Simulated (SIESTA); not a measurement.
## SiRu: band structure with vdW-DF-cx

SiRu:

```
CELL_PARAMETERS angstrom
2.91612 0.00000 0.00000
0.00000 2.91612 0.00000
0.00000 0.00000 2.91612
ATOMIC_POSITIONS crystal
Ru 0.00000 0.00000 0.00000
Si 0.50000 0.50000 0.50000
```

The cell comes from a database or a generator and needn't be the stable form of this composition.

* Program: SIESTA 5.4.2
* Task: band structure
* Functional: vdW-DF-cx
* Potentials or basis: PseudoDojo 0.4 standard (PBE files)
* Basis: DZP (energy shift 0.003 Ry; two zetas on semicore shells)
* Grid cutoff: 800 Ry
* Energy shift: 0.003 Ry
* k mesh: 9 × 9 × 9
* Occupations: fermi-dirac, width 0.05 eV
* Spin: no spin polarisation

The pressure is 4.5 GPa and the band gap on the k mesh is none (metal or under the smearing width).

Levels at the corners of the path, in eV from the Fermi level:
```tsv
point	band 6	band 7	band 8	band 9	band 10	band 11	band 12	band 13	band 14	band 15
Γ	-5.25	-5.25	-1.01	-1.01	-1.01	2.72	2.72	2.72	9.48	9.48
X	-8.42	-4.26	-3.44	-3.44	-0.66	1.09	5.99	8.87	8.87	9.83
M	-4.62	-4.30	-4.30	-2.60	-2.60	0.58	3.31	4.40	6.13	13.60
Γ	-5.25	-5.25	-1.01	-1.01	-1.01	2.72	2.72	2.72	9.48	9.48
R	-7.22	-7.22	-3.01	0.69	0.69	2.81	2.81	2.81	6.46	6.46
X	-8.42	-4.26	-3.44	-3.44	-0.66	1.09	5.99	8.87	8.87	9.83
M	-4.62	-4.30	-4.30	-2.60	-2.60	0.58	3.31	4.40	6.13	13.60
R	-7.22	-7.22	-3.01	0.69	0.69	2.81	2.81	2.81	6.46	6.46
```

Wall time 110 s on 1 thread of AMD EPYC 7R43 64-Core Processor (Zen 3), with other jobs on the host, peak memory 0.44 GiB.

Caveat: the potentials were made for another functional, which shifts forces and pressure; the basis of atomic orbitals isn't converged, which shifts pressures, moduli and gaps.
